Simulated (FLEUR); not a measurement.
# Cu3Pt (Pm-3m) in FLEUR: further runs

Runs on Cu3Pt. Level: r2SCAN. Tasks: band structure, equation of state.

Program: FLEUR MaX-R8.1 (later development tree). These are calculated values, not measurements. Logs are shortened: lines on timing, memory, paths and dates and some standing lists are left out, and cuts for length are marked.

### 1 Starting point

It takes space group Pm-3m (No. 221, cubic). Conventional cell: a = 3.710 Å, b = 3.710 Å, c = 3.710 Å, α = 90.00°, β = 90.00°, γ = 90.00°. Pt (site symmetry m-3m) is surrounded by 12 Cu at 2.62 Å. Cu (site symmetry 4/mmm) is surrounded by 4 Pt at 2.62 Å and 8 Cu at 2.62 Å.

### 2 Band structure, r2SCAN

The input, inp.xml:

```xml
<?xml version="1.0" encoding="UTF-8" standalone="no"?>
<fleurInput fleurInputVersion="0.39">
   <comment>
      Cu3Pt                                                                                               
   </comment>
   <calculationSetup>
      <cutoffs Kmax="4.9" Gmax="15.2" GmaxXC="15.2" numbands="0"/>
      <scfLoop itmax="80" minDistance="0.0001" maxIterBroyd="30" imix="Anderson" alpha="0.05" precondParam="0.0" spinf="2.0" sdNocoIR="T"/>
      <coreElectrons ctail="F" frcor="F" kcrel="0" coretail_lmax="0"/>
      <xcFunctional name="LibXC" relativisticCorrections="F">
         <LibXCName exchange="mgga_x_r2scan" correlation="mgga_c_r2scan"/>
         <AuxGGA exchange="117" correlation="130"/>
      </xcFunctional>
      <magnetism jspins="1"/>
      <soc l_soc="F" theta="0.0" phi="0.0" spav="F"/>
      <expertModes spex="0" secvar="F"/>
      <geometryOptimization l_f="F" forcealpha="1.0" forcemix="BFGS" epsdisp="0.00001" epsforce="0.00001"/>
      <ldaU l_linMix="F" mixParam="0.05" spinf="1.0"/>
   </calculationSetup>
   <cell>
      <bzIntegration valenceElectrons="75.0" mode="hist" fermiSmearingEnergy="0.00183747">
         <kPointListSelection listName="default-1"/>
         <!-- k-points included here -->
         <xi:include xmlns:xi="http://www.w3.org/2001/XInclude" href="kpts.xml"> </xi:include>
[... 38 lines left out ...]
         <lo type="SCLO" l="0" n="3" eDeriv="0"/>
         <lo type="SCLO" l="1" n="3" eDeriv="0"/>
         <lo type="SCLO" l="1" n="3" eDeriv="1"/>
         <lo type="SCLO" l="2" n="3" eDeriv="2"/>
         <lo type="SCLO" l="3" n="4" eDeriv="2"/>
      </species>
   </atomSpecies>
   <atomGroups>
      <atomGroup species="Platinum (Pt)">
         <relPos label="                   1">.0000000000 .0000000000 .0000000000</relPos>
         <force calculate="T" relaxXYZ="TTT"/>
      </atomGroup>
      <atomGroup species="Copper (Cu)">
         <relPos label="                   2">1.000/2.000 1.000/2.000 .0000000000</relPos>
         <relPos label="                   3">1.000/2.000 .0000000000 1.000/2.000</relPos>
         <relPos label="                   4">.0000000000 1.000/2.000 1.000/2.000</relPos>
         <force calculate="T" relaxXYZ="TTT"/>
      </atomGroup>
   </atomGroups>
   <output dos="F" band="F" slice="F">
      <checks vchk="F" cdinf="F"/>
      <bandDOS minEnergy="-.5*Htr" maxEnergy="0.5*Htr" sigma="0.015" storeEVData="T"/>
      <vacuumDOS vacdos="F" integ="F" star="F" nstars="0" locx1="0.0" locy1="0.0" locx2="0.0" locy2="0.0" nstm="0" tworkf="0.0"/>
      <unfoldingBand unfoldBand="F" supercellX="1" supercellY="1" supercellZ="1"/>
      <plotting iplot="0" polar="F">
         <plot TwoD="T" vec1="  1.0  0.0  0.0" vec2="  0.0  1.0  0.0" vec3="  0.0  0.0  1.0" zero="  0.0  0.0  0.0" file="plot"/>
      </plotting>
      <chargeDensitySlicing numkpt="0" minEigenval="0.0" maxEigenval="0.0" nnne="0" pallst="F"/>
      <specialOutput eonly="F"/>
      <moessbauerParams electricFieldGradient="T" isomerShift="T" coreHyperfine="T" valenceHyperfine="T"/>
      <magneticCircularDichroism mcd="F" energyLo="-10.0" energyUp="0.0"/>
   </output>
  <!-- We include the file relax.xml here to enable relaxations (see documentation) -->
  <xi:include xmlns:xi="http://www.w3.org/2001/XInclude" href="relax.xml"> <xi:fallback/> </xi:include>
</fleurInput>
```

The input, crystal.txt:

```
Cu3Pt
&input cartesian=F /
3.7100000000  0.0000000000  0.0000000000
0.0000000000  3.7100000000  0.0000000000
0.0000000000  0.0000000000  3.7100000000
1.8897261246
1.0 1.0 1.0

4
78 0.0000000000  0.0000000000  0.0000000000
29 0.5000000000  0.5000000000  0.0000000000
29 0.5000000000  0.0000000000  0.5000000000
29 0.0000000000  0.5000000000  0.5000000000

&kpt div1=7 div2=7 div3=7 gamma=T /
```

The input, inp.xml (bands):

```
<?xml version="1.0" encoding="UTF-8" standalone="no"?>
<fleurInput fleurInputVersion="0.39">
   <comment>
      Cu3Pt                                                                                               
   </comment>
   <calculationSetup>
      <cutoffs Kmax="4.9" Gmax="15.2" GmaxXC="15.2" numbands="0"/>
      <scfLoop itmax="80" minDistance="0.0001" maxIterBroyd="30" imix="Anderson" alpha="0.05" precondParam="0.0" spinf="2.0" sdNocoIR="T"/>
      <coreElectrons ctail="F" frcor="F" kcrel="0" coretail_lmax="0"/>
      <xcFunctional name="LibXC" relativisticCorrections="F">
         <LibXCName exchange="mgga_x_r2scan" correlation="mgga_c_r2scan"/>
         <AuxGGA exchange="117" correlation="130"/>
      </xcFunctional>
      <magnetism jspins="1"/>
      <soc l_soc="F" theta="0.0" phi="0.0" spav="F"/>
      <expertModes spex="0" secvar="F"/>
      <geometryOptimization l_f="F" forcealpha="1.0" forcemix="BFGS" epsdisp="0.00001" epsforce="0.00001"/>
      <ldaU l_linMix="F" mixParam="0.05" spinf="1.0"/>
   </calculationSetup>
   <cell>
      <bzIntegration valenceElectrons="75.0" mode="hist" fermiSmearingEnergy="0.00183747">
         <kPointListSelection listName="path-1"/>
         <!-- k-points included here -->
         <xi:include xmlns:xi="http://www.w3.org/2001/XInclude" href="kpts.xml"> </xi:include>
      </bzIntegration>
[... 37 lines left out ...]
         <lo type="SCLO" l="0" n="3" eDeriv="0"/>
         <lo type="SCLO" l="1" n="3" eDeriv="0"/>
         <lo type="SCLO" l="1" n="3" eDeriv="1"/>
         <lo type="SCLO" l="2" n="3" eDeriv="2"/>
         <lo type="SCLO" l="3" n="4" eDeriv="2"/>
      </species>
   </atomSpecies>
   <atomGroups>
      <atomGroup species="Platinum (Pt)">
         <relPos label="                   1">.0000000000 .0000000000 .0000000000</relPos>
         <force calculate="T" relaxXYZ="TTT"/>
      </atomGroup>
      <atomGroup species="Copper (Cu)">
         <relPos label="                   2">1.000/2.000 1.000/2.000 .0000000000</relPos>
         <relPos label="                   3">1.000/2.000 .0000000000 1.000/2.000</relPos>
         <relPos label="                   4">.0000000000 1.000/2.000 1.000/2.000</relPos>
         <force calculate="T" relaxXYZ="TTT"/>
      </atomGroup>
   </atomGroups>
   <output dos="F" band="T" slice="F">
      <checks vchk="F" cdinf="F"/>
      <bandDOS minEnergy="-.5*Htr" maxEnergy="0.5*Htr" sigma="0.015" storeEVData="T"/>
      <vacuumDOS vacdos="F" integ="F" star="F" nstars="0" locx1="0.0" locy1="0.0" locx2="0.0" locy2="0.0" nstm="0" tworkf="0.0"/>
      <unfoldingBand unfoldBand="F" supercellX="1" supercellY="1" supercellZ="1"/>
      <plotting iplot="0" polar="F">
         <plot TwoD="T" vec1="  1.0  0.0  0.0" vec2="  0.0  1.0  0.0" vec3="  0.0  0.0  1.0" zero="  0.0  0.0  0.0" file="plot"/>
      </plotting>
      <chargeDensitySlicing numkpt="0" minEigenval="0.0" maxEigenval="0.0" nnne="0" pallst="F"/>
      <specialOutput eonly="F"/>
      <moessbauerParams electricFieldGradient="T" isomerShift="T" coreHyperfine="T" valenceHyperfine="T"/>
      <magneticCircularDichroism mcd="F" energyLo="-10.0" energyUp="0.0"/>
   </output>
  <!-- We include the file relax.xml here to enable relaxations (see documentation) -->
  <xi:include xmlns:xi="http://www.w3.org/2001/XInclude" href="relax.xml"> <xi:fallback/> </xi:include>
</fleurInput>
```

Potentials or basis: all-electron, FLAPW.

Run with:

```bash
$ inpgen -f crystal.txt -profile fastHighL
$ # inp.xml edited to the form shown
$ fleur_MPI
$ fleur_MPI   # second run, on inp.xml (bands)
```

Standard output:

```text
Welcome to FLEUR        (www.flapw.de)
      MaX-Release 8.1          (www.max-centre.eu)
 func_ids         498         497         498         497
 MetaGGA potential functional detected - V_tau will be computed
 Auxiliary Potential for radial basis: exchange=         117  correlation=         130
The functional 'Re-regularized SCAN exchange by Furness et al' is an exchange functional, it belongs to the 'MGGA' family and is defined in the reference(s):
[1] J. W. Furness, A. D. Kaplan, J. Ning, J. P. Perdew, and J. Sun.,  J. Phys. Chem. Lett. 11, 8208-8215 (2020)
[2] J. W. Furness, A. D. Kaplan, J. Ning, J. P. Perdew, and J. Sun.,  J. Phys. Chem. Lett. 11, 9248-9248 (2020)
The functional 'Re-regularized SCAN correlation by Furness et al' is a correlation functional, it belongs to the 'MGGA' family and is defined in the reference(s):
[1] J. W. Furness, A. D. Kaplan, J. Ning, J. P. Perdew, and J. Sun.,  J. Phys. Chem. Lett. 11, 8208-8215 (2020)
[2] J. W. Furness, A. D. Kaplan, J. Ning, J. P. Perdew, and J. Sun.,  J. Phys. Chem. Lett. 11, 9248-9248 (2020)
 Using same functional for VXC and EXC

 ========== k-point set info ==========
 Selected k-point list: default-1
 k-point list type: mesh
 7 x 7 x 7
 Number of k points: 20

 ------------Calculation Setup---------------------------
 Number of MPI-tasks      :            1
 Number of PE/node        :            1
 Number of OMP-threads    :            1
 Most efficient MPI parallelization for:
           1           2           4           5          10          20
 Additional eigenvalue parallelization possible
 Number of basis functions:          843
 Approximate size of matrices (H+S) per k-point:         0.011 GB
 --------------------------------------------------------
The functional 'Hammer, Hansen, and Norskov' is an exchange functional, it belongs to the 'GGA' family and is defined in the reference(s):
[1] B. Hammer, L. B. Hansen, and J. K. Nørskov.,  Phys. Rev. B 59, 7413 (1999)
The functional 'Perdew, Burke & Ernzerhof' is a correlation functional, it belongs to the 'GGA' family and is defined in the reference(s):
[1] J. P. Perdew, K. Burke, and M. Ernzerhof.,  Phys. Rev. Lett. 77, 3865 (1996)
[2] J. P. Perdew, K. Burke, and M. Ernzerhof.,  Phys. Rev. Lett. 78, 1396 (1997)
 Using same functional for VXC and EXC
 Using auxiliary GGA potential for the first iteration of MetaGGA calculation.
 Reset of history
 Reset of history
 Iteration:     1   Distance:      52.82815921 me/bohr^3
The functional 'Hammer, Hansen, and Norskov' is an exchange functional, it belongs to the 'GGA' family and is defined in the reference(s):
[1] B. Hammer, L. B. Hansen, and J. K. Nørskov.,  Phys. Rev. B 59, 7413 (1999)
The functional 'Perdew, Burke & Ernzerhof' is a correlation functional, it belongs to the 'GGA' family and is defined in the reference(s):
[1] J. P. Perdew, K. Burke, and M. Ernzerhof.,  Phys. Rev. Lett. 77, 3865 (1996)
[2] J. P. Perdew, K. Burke, and M. Ernzerhof.,  Phys. Rev. Lett. 78, 1396 (1997)
 Using same functional for VXC and EXC
 Iteration:     2   Distance:      43.63832827 me/bohr^3
The functional 'Hammer, Hansen, and Norskov' is an exchange functional, it belongs to the 'GGA' family and is defined in the reference(s):
[1] B. Hammer, L. B. Hansen, and J. K. Nørskov.,  Phys. Rev. B 59, 7413 (1999)
The functional 'Perdew, Burke & Ernzerhof' is a correlation functional, it belongs to the 'GGA' family and is defined in the reference(s):
[1] J. P. Perdew, K. Burke, and M. Ernzerhof.,  Phys. Rev. Lett. 77, 3865 (1996)
[2] J. P. Perdew, K. Burke, and M. Ernzerhof.,  Phys. Rev. Lett. 78, 1396 (1997)
 Using same functional for VXC and EXC
 Iteration:     3   Distance:      40.61326796 me/bohr^3
The functional 'Hammer, Hansen, and Norskov' is an exchange functional, it belongs to the 'GGA' family and is defined in the reference(s):
[1] B. Hammer, L. B. Hansen, and J. K. Nørskov.,  Phys. Rev. B 59, 7413 (1999)
The functional 'Perdew, Burke & Ernzerhof' is a correlation functional, it belongs to the 'GGA' family and is defined in the reference(s):
[1] J. P. Perdew, K. Burke, and M. Ernzerhof.,  Phys. Rev. Lett. 77, 3865 (1996)
[2] J. P. Perdew, K. Burke, and M. Ernzerhof.,  Phys. Rev. Lett. 78, 1396 (1997)
 Using same functional for VXC and EXC
 Iteration:     4   Distance:      28.20283488 me/bohr^3
The functional 'Hammer, Hansen, and Norskov' is an exchange functional, it belongs to the 'GGA' family and is defined in the reference(s):
[1] B. Hammer, L. B. Hansen, and J. K. Nørskov.,  Phys. Rev. B 59, 7413 (1999)
The functional 'Perdew, Burke & Ernzerhof' is a correlation functional, it belongs to the 'GGA' family and is defined in the reference(s):
[1] J. P. Perdew, K. Burke, and M. Ernzerhof.,  Phys. Rev. Lett. 77, 3865 (1996)
[2] J. P. Perdew, K. Burke, and M. Ernzerhof.,  Phys. Rev. Lett. 78, 1396 (1997)
 Using same functional for VXC and EXC
 Iteration:     5   Distance:       8.06921896 me/bohr^3
The functional 'Hammer, Hansen, and Norskov' is an exchange functional, it belongs to the 'GGA' family and is defined in the reference(s):
[1] B. Hammer, L. B. Hansen, and J. K. Nørskov.,  Phys. Rev. B 59, 7413 (1999)
The functional 'Perdew, Burke & Ernzerhof' is a correlation functional, it belongs to the 'GGA' family and is defined in the reference(s):
[1] J. P. Perdew, K. Burke, and M. Ernzerhof.,  Phys. Rev. Lett. 77, 3865 (1996)
[2] J. P. Perdew, K. Burke, and M. Ernzerhof.,  Phys. Rev. Lett. 78, 1396 (1997)
 Using same functional for VXC and EXC
 Iteration:     6   Distance:       8.02284652 me/bohr^3
The functional 'Hammer, Hansen, and Norskov' is an exchange functional, it belongs to the 'GGA' family and is defined in the reference(s):
[1] B. Hammer, L. B. Hansen, and J. K. Nørskov.,  Phys. Rev. B 59, 7413 (1999)
The functional 'Perdew, Burke & Ernzerhof' is a correlation functional, it belongs to the 'GGA' family and is defined in the reference(s):
[1] J. P. Perdew, K. Burke, and M. Ernzerhof.,  Phys. Rev. Lett. 77, 3865 (1996)
[2] J. P. Perdew, K. Burke, and M. Ernzerhof.,  Phys. Rev. Lett. 78, 1396 (1997)
 Using same functional for VXC and EXC
[... 47 lines left out ...]
[2] J. P. Perdew, K. Burke, and M. Ernzerhof.,  Phys. Rev. Lett. 78, 1396 (1997)
 Using same functional for VXC and EXC
 Iteration:    14   Distance:       0.00463174 me/bohr^3
The functional 'Hammer, Hansen, and Norskov' is an exchange functional, it belongs to the 'GGA' family and is defined in the reference(s):
[1] B. Hammer, L. B. Hansen, and J. K. Nørskov.,  Phys. Rev. B 59, 7413 (1999)
The functional 'Perdew, Burke & Ernzerhof' is a correlation functional, it belongs to the 'GGA' family and is defined in the reference(s):
[1] J. P. Perdew, K. Burke, and M. Ernzerhof.,  Phys. Rev. Lett. 77, 3865 (1996)
[2] J. P. Perdew, K. Burke, and M. Ernzerhof.,  Phys. Rev. Lett. 78, 1396 (1997)
 Using same functional for VXC and EXC
 Iteration:    15   Distance:       0.00247813 me/bohr^3
The functional 'Hammer, Hansen, and Norskov' is an exchange functional, it belongs to the 'GGA' family and is defined in the reference(s):
[1] B. Hammer, L. B. Hansen, and J. K. Nørskov.,  Phys. Rev. B 59, 7413 (1999)
The functional 'Perdew, Burke & Ernzerhof' is a correlation functional, it belongs to the 'GGA' family and is defined in the reference(s):
[1] J. P. Perdew, K. Burke, and M. Ernzerhof.,  Phys. Rev. Lett. 77, 3865 (1996)
[2] J. P. Perdew, K. Burke, and M. Ernzerhof.,  Phys. Rev. Lett. 78, 1396 (1997)
 Using same functional for VXC and EXC
 Iteration:    16   Distance:       0.00030583 me/bohr^3
The functional 'Hammer, Hansen, and Norskov' is an exchange functional, it belongs to the 'GGA' family and is defined in the reference(s):
[1] B. Hammer, L. B. Hansen, and J. K. Nørskov.,  Phys. Rev. B 59, 7413 (1999)
The functional 'Perdew, Burke & Ernzerhof' is a correlation functional, it belongs to the 'GGA' family and is defined in the reference(s):
[1] J. P. Perdew, K. Burke, and M. Ernzerhof.,  Phys. Rev. Lett. 77, 3865 (1996)
[2] J. P. Perdew, K. Burke, and M. Ernzerhof.,  Phys. Rev. Lett. 78, 1396 (1997)
 Using same functional for VXC and EXC
 Iteration:    17   Distance:       0.00023230 me/bohr^3
The functional 'Hammer, Hansen, and Norskov' is an exchange functional, it belongs to the 'GGA' family and is defined in the reference(s):
[1] B. Hammer, L. B. Hansen, and J. K. Nørskov.,  Phys. Rev. B 59, 7413 (1999)
The functional 'Perdew, Burke & Ernzerhof' is a correlation functional, it belongs to the 'GGA' family and is defined in the reference(s):
[1] J. P. Perdew, K. Burke, and M. Ernzerhof.,  Phys. Rev. Lett. 77, 3865 (1996)
[2] J. P. Perdew, K. Burke, and M. Ernzerhof.,  Phys. Rev. Lett. 78, 1396 (1997)
 Using same functional for VXC and EXC
 Iteration:    18   Distance:       0.00004503 me/bohr^3

 ********************************************************************
 Run finished successfully
 Stop message:
   all done
 ********************************************************************
```

Run time: 2.6 min. Hardware: 1 thread of Arm Neoverse V1, shared host; peak memory 0.1 GiB.

Results:

| Property | Result |
| --- | --- |
| Free energy | -637035.3422 eV |
| Band gap along the path | none (metal or under the smearing width) |
| Valence electrons inside the program's atomic spheres | Pt 16.96; Cu 17.37 (radii Pt 2.59, Cu 2.0 bohr) |

Levels at the corners of the path, in eV from the Fermi level:
| point | band 35 | band 36 | band 37 | band 38 | band 39 | band 40 | band 41 | band 42 |
| --- | --- | --- | --- | --- | --- | --- | --- | --- |
| Γ | -0.15 | -0.15 | -0.15 | 1.97 | 1.97 | 1.97 | 7.40 | 9.31 |
| X | -1.58 | -1.28 | -1.20 | -0.20 | 6.92 | 6.92 | 7.89 | 7.89 |
| M | -1.59 | -1.59 | -0.08 | -0.08 | 0.81 | 1.82 | 9.44 | 10.72 |
| Γ | -0.15 | -0.15 | -0.15 | 1.97 | 1.97 | 1.97 | 7.40 | 9.31 |
| R | -0.82 | -0.57 | -0.57 | -0.36 | -0.36 | -0.36 | 3.86 | 5.72 |
| X | -1.58 | -1.28 | -1.20 | -0.20 | 6.92 | 6.92 | 7.89 | 7.89 |
| M | -1.59 | -1.59 | -0.08 | -0.08 | 0.81 | 1.82 | 9.44 | 10.72 |
| R | -0.82 | -0.57 | -0.57 | -0.36 | -0.36 | -0.36 | 3.86 | 5.72 |

Core levels (eV from the Fermi level):
| atom | levels |
| --- | --- |
| 1 Pt | 1s1/2 -78314.0, 2s1/2 -13743.7, 2p1/2 -13169.3, 2p3/2 -11440.2, 3s1/2 -3225.0, 3p1/2 -2967.9, 3p3/2 -2587.7, 4s1/2 -690.0, 3d3/2 -2160.9, 3d5/2 -2079.0, 4p1/2 -580.9, 4p3/2 -490.4, 4d3/2 -312.2, 4d5/2 -295.4, 4f5/2 -67.8, 4f7/2 -64.3 |
| 2 Cu | 1s1/2 -8846.7, 2s1/2 -1059.3, 2p1/2 -927.3, 2p3/2 -906.8 |
| 3 Cu | 1s1/2 -8846.7, 2s1/2 -1059.3, 2p1/2 -927.3, 2p3/2 -906.8 |
| 4 Cu | 1s1/2 -8846.7, 2s1/2 -1059.3, 2p1/2 -927.3, 2p3/2 -906.8 |

Caveat: the meta-GGA is that of a development version, with a GGA for the radial functions and cores and without core tails; spin-orbit coupling is left out, which moves the levels of the heavy elements.

### 3 Equation of state, r2SCAN, 12.00 Å³/atom (volume scaled by 0.94)

Changes to inp.xml since step 2:

```diff
@@ -6,3 +6,3 @@
    <calculationSetup>
-      <cutoffs Kmax="4.9" Gmax="15.2" GmaxXC="15.2" numbands="0"/>
+      <cutoffs Kmax="5.05" Gmax="15.7" GmaxXC="15.7" numbands="0"/>
       <scfLoop itmax="80" minDistance="0.0001" maxIterBroyd="30" imix="Anderson" alpha="0.05" precondParam="0.0" spinf="2.0" sdNocoIR="T"/>
@@ -27,3 +27,3 @@
       <xi:include xmlns:xi="http://www.w3.org/2001/XInclude" href="sym.xml"> </xi:include>
-      <bulkLattice scale="1.0">
+      <bulkLattice scale="0.9795861087">
          <bravaisMatrix>
@@ -37,3 +37,3 @@
       <species name="Platinum (Pt)" element="Pt" atomicNumber="78">
-         <mtSphere radius="2.59" gridPoints="857" logIncrement="0.016"/>
+         <mtSphere radius="2.51" gridPoints="857" logIncrement="0.016"/>
          <atomicCutoffs lmax="10" lnonsphr="10"/>
@@ -54,3 +54,3 @@
       <species name="Copper (Cu)" element="Cu" atomicNumber="29">
-         <mtSphere radius="2.0" gridPoints="661" logIncrement="0.018"/>
+         <mtSphere radius="1.94" gridPoints="661" logIncrement="0.018"/>
          <atomicCutoffs lmax="8" lnonsphr="8"/>
```

Potentials or basis: all-electron, FLAPW.

Run with:

```bash
$ inpgen -f crystal.txt -profile fastHighL
$ # inp.xml edited to the form shown
$ fleur_MPI
```

Wall time 2.4 min (1 thread of Arm Neoverse V1, shared host); peak memory 0.1 GiB.

Results (log left out):

```yaml
Free_energy: -637035.2972 eV
Band_gap_on_the_k_mesh: none (metal or under the smearing width)
Valence_electrons_inside_the_program's_atomic_spheres: Pt 16.77; Cu 17.26 (radii Pt 2.51, Cu 1.94 bohr)
```

Caveat: the meta-GGA is that of a development version, with a GGA for the radial functions and cores and without core tails.

### 4 Equation of state, r2SCAN, 12.26 Å³/atom (volume scaled by 0.96)

Changes to inp.xml since step 3:

```diff
@@ -27,3 +27,3 @@
       <xi:include xmlns:xi="http://www.w3.org/2001/XInclude" href="sym.xml"> </xi:include>
-      <bulkLattice scale="0.9795861087">
+      <bulkLattice scale="0.9864848297">
          <bravaisMatrix>
```

Run with:

```bash
$ inpgen -f crystal.txt -profile fastHighL
$ # inp.xml edited to the form shown
$ fleur_MPI
```

Run time: 2.4 min. Hardware: 1 thread of Arm Neoverse V1, shared host; peak memory 0.1 GiB.

It converged, with:

```yaml
Free_energy: -637035.3389 eV
Band_gap_on_the_k_mesh: none (metal or under the smearing width)
Valence_electrons_inside_the_program's_atomic_spheres: Pt 16.73; Cu 17.25 (radii Pt 2.51, Cu 1.94 bohr)
```

Caveat: the meta-GGA is that of a development version, with a GGA for the radial functions and cores and without core tails.

(Part 1 of 2 ends here.)
